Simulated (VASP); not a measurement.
# C3N4 (P-43m) in VASP: equation of state

Aim: energy against volume of C3N4 in PBE, for its equilibrium volume and stiffness.

Everything below comes from runs of VASP 6.6.1. Logs are shortened: lines on timing, memory, paths and dates and some standing lists are left out, and cuts for length are marked.

## Step 1: Starting point

The structure is cubic, space group P-43m (No. 215). Conventional cell: a = 3.457 Å, b = 3.457 Å, c = 3.457 Å, α = 90.00°, β = 90.00°, γ = 90.00°. N (site symmetry 3m) has 3 C at 1.49 Å as nearest neighbours. C (site symmetry -42m) has 4 N at 1.49 Å as nearest neighbours.

The cell comes from a database or a generator and needn't be the stable form of this composition.

## Step 2: Equation of state, PBE, 5.55 Å³/atom (volume scaled by 0.94)

INCAR reads:

```
SYSTEM = C3N4
  PREC = Accurate
  ENCUT = 520
  EDIFF = 1E-7
  ISMEAR = -1
  SIGMA = 0.05
  LREAL = .FALSE.
  LASPH = .TRUE.
  NELM = 80
  ALGO = Normal
  ISIF = 2
  LWAVE = .FALSE.
  LCHARG = .FALSE.
  GGA = PE
  NBANDS = 25
```

KPOINTS reads:

```
Automatic mesh
0
G
  8 8 8
  0 0 0
```

POSCAR reads:

```
C3N4
1.0
    3.3861989751      0.0000000000      0.0000000000
    0.0000000000      3.3861989751      0.0000000000
    0.0000000000      0.0000000000      3.3861989751
N C
4 3
Direct
    0.7543130000      0.2456870000      0.2456870000
    0.2456870000      0.7543130000      0.2456870000
    0.7543130000      0.7543130000      0.7543130000
    0.2456870000      0.2456870000      0.7543130000
    0.0000000000      0.5000000000      0.0000000000
    0.5000000000      0.0000000000      0.0000000000
    0.0000000000      0.0000000000      0.5000000000
```

Potentials or basis: VASP PAW PBE potentials, release 64 (N, C).

On the command line:

```console
$ cat potpaw_PBE.64/N/POTCAR potpaw_PBE.64/C/POTCAR > POTCAR
$ mpirun -np 1 vasp_std > vasp.out
```

OUTCAR:

```text
SYSTEM = C3N4
   PREC = Accurate
   ENCUT = 520
   EDIFF = 1E-7
   ISMEAR = -1
   LREAL = .FALSE.
   LASPH = .TRUE.
   NELM = 80
   ISIF = 2
   GGA = PE

 Found     35 irreducible k-points:

 Following reciprocal coordinates:
            Coordinates               Weight
  0.000000  0.000000  0.000000      1.000000
  0.125000  0.000000  0.000000      6.000000
  0.250000  0.000000  0.000000      6.000000
  0.375000  0.000000  0.000000      6.000000
  0.500000  0.000000  0.000000      3.000000
  0.125000  0.125000  0.000000     12.000000
   k-points           NKPTS =     35   k-points in BZ     NKDIM =     35   number of bands    NBANDS=     25
   number of dos      NEDOS =    301   number of ions     NIONS =      7
   total plane-waves  NPLWV =  21952
   dimension x,y,z NGX =    28 NGY =   28 NGZ =   28
   dimension x,y,z NGXF=    56 NGYF=   56 NGZF=   56
   ions per type =               4   3
   NGX,Y,Z   is equivalent  to a cutoff of  13.75, 13.75, 13.75 a.u.
   NGXF,Y,Z  is equivalent  to a cutoff of  27.49, 27.49, 27.49 a.u.
 SYSTEM =  C3N4
   PREC   = accura    normal or accurate (medium, high low for compatibility)
   ISTART =      0    job   : 0-new  1-cont  2-samecut
   ICHARG =      2    charge: 1-file 2-atom 10-const
   ISPIN  =      1    spin polarized calculation?
   LNONCOLLINEAR =      F non collinear calculations
   LSORBIT =      F    spin-orbit coupling
   LASPH  =      T    aspherical Exc in radial PAW
   ENCUT  =  520.0 eV  38.22 Ry    6.18 a.u.   6.30  6.30  6.30*2*pi/ulx,y,z
   NELM   =     80;   NELMIN=  2; NELMDL= -5     # of ELM steps
   EDIFF  = 0.1E-06   stopping-criterion for ELM
   LREAL  =      F    real-space projection
   EDIFFG = 0.1E-05   stopping-criterion for IOM
   NSW    =      0    number of steps for IOM
   IBRION =     -1    ionic relax: 0-MD 1-quasi-New 2-CG
   NFREE  =      0    steps in history (QN), initial steepest desc. (CG)
   ISIF   =      2    stress and relaxation
   ISYM   =      2    0-nonsym 1-usesym 2-fastsym
   POTIM  = 0.5000    time-step for ionic-motion
   TEBEG  =    0.0;   TEEND  =   0.0 temperature during run
   PSTRESS=    0.0 pullay stress
   NELECT =      32.0000    total number of electrons
   NUPDOWN=      -1.0000    fix difference up-down
   EMIN   =  10.00;   EMAX   =-10.00  energy-range for DOS
   EFERMI =   0.00;   METHOD = LEGACY
   ISMEAR =    -1;   SIGMA  =   0.05  broadening in eV -4-tet -1-fermi 0-gaus
   EFERMI_NEDOS =   21; number of points for ismear=-14 and -15
   IALGO  =     38    algorithm
   IMIX   =      4    mixing-type and parameters
     AMIX     =   0.40;   BMIX     =  1.00
     AMIX_MAG =   1.60;   BMIX_MAG =  1.00
  volume/ion in A,a.u.               =       5.55        37.43
  Fermi-wavevector in a.u.,A,eV,Ry     =   1.534896  2.900533 32.054053  2.355906
  Thomas-Fermi vector in A             =   2.641760
   LORBIT       =      0    0 simple, 1 ext, 2 COOP (PROOUT), +10 PAW based schemes
   GGA     = PE    functional components
   LHFCALC =     F    Hartree Fock is set to
   AEXX    =    0.0000 exact exchange contribution
   IVDW    =     0    specifies the selected vdW correction
   LEPSILON=     F    determine dielectric tensor
   LRPA    =     F    only Hartree local field effects (RPA)
 non-spin polarized calculation
  energy-cutoff  :      520.00
  volume of cell :       38.83
 maximum number of plane-waves:      1064
 NGX is ok and might be reduce to    28
   NGX = 13   NGY = 13   NGZ = 13

 number of electron      32.0000000 magnetization

 Free energy of the ion-electron system (eV)
  ---------------------------------------------------
  ext. energy  EPLUGINS =         0.00000000
  ---------------------------------------------------
  free energy    TOTEN  =       -55.90266832 eV

  energy without entropy =      -55.90266832  energy(sigma->0) =      -55.90266832

 E-fermi :  11.3888     XC(G=0): -13.4556

 val. band max:       10.3300392833   @ k =   0.0000   0.0000   0.0000
 cond. band min:      12.9525242834   @ k =   0.0000   0.0000   0.0000
 fundamental gap:      2.6224850000
 Fermi energy:        11.3888239267

 k-point     1 :       0.0000    0.0000    0.0000
  band No.  band energies     occupation
      1     -15.2279      2.00000
      2      -7.3365      2.00000
      3      -7.3365      2.00000
      4      -7.3365      2.00000
      5      -5.2571      2.00000
      6      -5.2571      2.00000
[... 17 lines left out ...]
     24      18.9162      0.00000
     25      18.9162      0.00000

 k-point     2 :       0.1250    0.0000    0.0000
  band No.  band energies     occupation
      1     -15.0878      2.00000
      2      -8.3314      2.00000
      3      -7.2778      2.00000
      4      -7.2778      2.00000
      5      -5.1693      2.00000
      6      -4.2716      2.00000
[... 17 lines left out ...]
     24      19.2476      0.00000
     25      19.2476      0.00000

 k-point     3 :       0.2500    0.0000    0.0000
  band No.  band energies     occupation
      1     -14.6785      2.00000
      2      -9.8362      2.00000
      3      -7.1283      2.00000
      4      -7.1283      2.00000
      5      -4.9336      2.00000
      6      -2.7802      2.00000
[... 17 lines left out ...]
     24      20.0228      0.00000
     25      20.0228      0.00000

 k-point     4 :       0.3750    0.0000    0.0000
  band No.  band energies     occupation
      1     -14.0643      2.00000
      2     -11.1729      2.00000
      3      -6.9656      2.00000
      4      -6.9656      2.00000
      5      -4.6500      2.00000
      6      -1.3571      2.00000
[... 17 lines left out ...]
     24      20.7248      0.00000
     25      20.8761      0.00000

 k-point     5 :       0.5000    0.0000    0.0000
  band No.  band energies     occupation
      1     -13.6235      2.00000
      2     -11.8616      2.00000
      3      -6.8936      2.00000
      4      -6.8936      2.00000
      5      -4.5115      2.00000
      6      -0.7870      2.00000
[... 17 lines left out ...]
     24      21.3859      0.00000
     25      21.4184      0.00000

 k-point     6 :       0.1250    0.1250    0.0000
  band No.  band energies     occupation
      1     -14.9478      2.00000
      2      -8.4431      2.00000
      3      -8.0145      2.00000
      4      -7.2302      2.00000
      5      -4.6156      2.00000
      6      -3.8546      2.00000
[... 17 lines left out ...]
     24      19.4207      0.00000
     25      19.4832      0.00000

 [... further k-points ...]
[... 5 lines left out ...]
  --------------------------------------------------------------------------------------
  -------------------------------------------------------------------------------------
  Total        6.7735524      6.7735524      6.7735524      0.0000000      0.0000000     -0.0000000
  in kB      279.5050479    279.5050479    279.5050479      0.0000000      0.0000000     -0.0000000
  external PRESSURE =     279.5050479 kB  Pullay stress =       0.0000000 kB

 VOLUME and BASIS-vectors are now :
 -----------------------------------------------------------------------------
  energy-cutoff  :      520.00
  volume of cell :       38.83
      direct lattice vectors                 reciprocal lattice vectors
     3.386198975  0.000000000  0.000000000     0.295316373  0.000000000  0.000000000
     0.000000000  3.386198975  0.000000000     0.000000000  0.295316373  0.000000000
     0.000000000  0.000000000  3.386198975     0.000000000  0.000000000  0.295316373

 POSITION                                       TOTAL-FORCE (eV/Angst)
 -----------------------------------------------------------------------------------
      2.55425      0.83195      0.83195        -0.261819      0.261819      0.261819
      0.83195      2.55425      0.83195         0.261819     -0.261819      0.261819
      2.55425      2.55425      2.55425        -0.261819     -0.261819     -0.261819
      0.83195      0.83195      2.55425         0.261819      0.261819     -0.261819
      0.00000      1.69310      0.00000        -0.000000     -0.000000      0.000000
      1.69310      0.00000      0.00000         0.000000     -0.000000     -0.000000
      0.00000      0.00000      1.69310        -0.000000     -0.000000     -0.000000
 -----------------------------------------------------------------------------------
    total drift:                               -0.000000     -0.000000     -0.000000

  FREE ENERGIE OF THE ION-ELECTRON SYSTEM (eV)
  ---------------------------------------------------
  free  energy   TOTEN  =       -55.9026683180 eV

  energy  without entropy=      -55.9026683180  energy(sigma->0) =      -55.90266832
```

stdout:

```text
POSCAR found type information on POSCAR N C
 POSCAR found :  2 types and       7 ions
 scaLAPACK will be used
 LDA part: xc-table for (Slater+PW92), standard interpolation
 POSCAR, INCAR and KPOINTS ok, starting setup
 FFT: planning ... GRIDC
 FFT: planning ... GRID_SOFT
 FFT: planning ... GRID
 WAVECAR not read
 entering main loop
```

Run time: 22 s. Hardware: 1 thread of AMD EPYC 9R45 (Zen 5), shared host; peak memory 0.13 GiB.

What came out:

* Free energy: -55.9027 eV
* Pressure: 28.0 GPa
* Largest force: 0.453 eV/Å
* Band gap on the k mesh: 2.62 eV, direct

## Step 3: Equation of state, PBE, 5.66 Å³/atom (volume scaled by 0.96)

INCAR reads:

```
PREC = Accurate ; ENCUT = 520
EDIFF = 1E-7 ; ISMEAR = -1
SIGMA = 0.05 ; LREAL = False
LASPH = True ; NELM = 100
ALGO = Normal ; ISIF = 2
LWAVE = False ; LCHARG = False
GGA = PE ; NBANDS = 25
```

KPOINTS reads:

```
Automatic mesh
0
Gamma
  8 8 8
```

POSCAR: that of step 2 with these lines changed.

```diff
@@ -2,5 +2,5 @@
 1.0
-    3.3861989751      0.0000000000      0.0000000000
-    0.0000000000      3.3861989751      0.0000000000
-    0.0000000000      0.0000000000      3.3861989751
+    3.4100462324      0.0000000000      0.0000000000
+    0.0000000000      3.4100462324      0.0000000000
+    0.0000000000      0.0000000000      3.4100462324
 N C
```

Potentials or basis: VASP PAW PBE potentials, release 64 (N, C).

On the command line:

```console
$ cat potpaw_PBE.64/N/POTCAR potpaw_PBE.64/C/POTCAR > POTCAR
$ mpirun -np 1 vasp_std > vasp.out
```

Wall time 23 s (1 thread of AMD EPYC 9R45 (Zen 5), shared host); peak memory 0.13 GiB.

It converged, with:

- Free energy: -56.0213 eV
- Pressure: 17.6 GPa
- Largest force: 0.286 eV/Å
- Band gap on the k mesh: 2.58 eV, direct

## Step 4: Equation of state, PBE, 5.78 Å³/atom (volume scaled by 0.98)

INCAR reads:

```
SYSTEM = C3N4
  PREC = Accurate
  ENCUT = 520
  EDIFF = 1E-7
  ISMEAR = -1
  SIGMA = 0.05
  LREAL = .False.
  LASPH = .True.
  NELM = 100
  ALGO = Normal
  ISIF = 2
  LWAVE = .False.
  LCHARG = .False.
  GGA = PE
  NBANDS = 25
```

KPOINTS reads:

```
regular mesh
0
Gamma
  8 8 8
  0 0 0
```

POSCAR: that of step 3 with these lines changed.

```diff
@@ -2,5 +2,5 @@
 1.0
-    3.4100462324      0.0000000000      0.0000000000
-    0.0000000000      3.4100462324      0.0000000000
-    0.0000000000      0.0000000000      3.4100462324
+    3.4335645359      0.0000000000      0.0000000000
+    0.0000000000      3.4335645359      0.0000000000
+    0.0000000000      0.0000000000      3.4335645359
 N C
```

On the command line:

```console
$ cat potpaw_PBE.64/N/POTCAR potpaw_PBE.64/C/POTCAR > POTCAR
$ mpirun -np 1 vasp_std > vasp.out
```

Run time: 22 s. Hardware: 1 thread of AMD EPYC 9R45 (Zen 5), shared host; peak memory 0.13 GiB.

It converged, with:

```
Free energy            : -56.0893 eV
Pressure               : 8.3 GPa
Largest force          : 0.135 eV/Å
Band gap on the k mesh : 2.54 eV, direct
```

## Step 5: Equation of state, PBE, 6.02 Å³/atom (volume scaled by 1.02)

INCAR reads:

```
SYSTEM = C3N4
PREC = Accurate
ENCUT = 520
EDIFF = 1E-7
ISMEAR = -1
SIGMA = 0.05
LREAL = .False.
LASPH = .True.
NELM = 60
ALGO = Normal
ISIF = 2
LWAVE = .False.
LCHARG = .False.
GGA = PE
NBANDS = 25
```

KPOINTS is that of step 4.

POSCAR: that of step 4 with these lines changed.

```diff
@@ -2,5 +2,5 @@
 1.0
-    3.4335645359      0.0000000000      0.0000000000
-    0.0000000000      3.4335645359      0.0000000000
-    0.0000000000      0.0000000000      3.4335645359
+    3.4796581506      0.0000000000      0.0000000000
+    0.0000000000      3.4796581506      0.0000000000
+    0.0000000000      0.0000000000      3.4796581506
 N C
```

On the command line:

```console
$ cat potpaw_PBE.64/N/POTCAR potpaw_PBE.64/C/POTCAR > POTCAR
$ mpirun -np 1 vasp_std > vasp.out
```

Run time: 23 s. Hardware: 1 thread of AMD EPYC 9R45 (Zen 5), shared host; peak memory 0.13 GiB.

It converged, with:

* Free energy: -56.0926 eV
* Pressure: -7.8 GPa
* Largest force: 0.123 eV/Å
* Band gap on the k mesh: 2.46 eV, direct

(Continued in part 2 of 2.)
